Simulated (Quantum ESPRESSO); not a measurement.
ScF3:

```
Sc F
1.0
     4.01245    0.00000    0.00000
     0.00000    4.01245    0.00000
     0.00000    0.00000    4.01245
Sc F
1 3
Direct
  0.00000 0.00000 0.00000
  0.00000 0.00000 0.50000
  0.00000 0.50000 0.00000
  0.50000 0.00000 0.00000
```

Base run:

| Item | Value |
| --- | --- |
| Program | Quantum ESPRESSO 7.5 |
| Functional | PBEsol |
| Potentials or basis | PseudoDojo 0.4.1 SR PBEsol standard |
| Cutoff | 1143 eV |
| Density cutoff | 4572 eV |
| k mesh | 7 × 7 × 7 |
| Occupations | fermi-dirac, width 0.05 eV |
| Spin | no spin polarisation |

Its results: band gap on the k mesh 6.35 eV, indirect (least direct gap 6.86 eV); pressure 0.3 GPa.

Q: The run is repeated on the same cell with these changes: functional from PBEsol to LDA; potentials or basis from PseudoDojo 0.4.1 SR PBEsol standard to PseudoDojo 0.4.1 SR LDA standard. What comes out?

A: Band gap on the k mesh 6.27 eV, indirect (least direct gap 6.79 eV); pressure -3.2 GPa.

A k mesh can miss the band edges.

Not every run made on this cell is shown here.

Wall times with 4 atoms in the input: PBEsol band structure, 1.8 min; LDA band structure, 1.9 min. They ran on one thread of Intel Xeon at 2.7 GHz. This isn't a like-for-like benchmark. The hosts were shared with other jobs, which can slow a run.
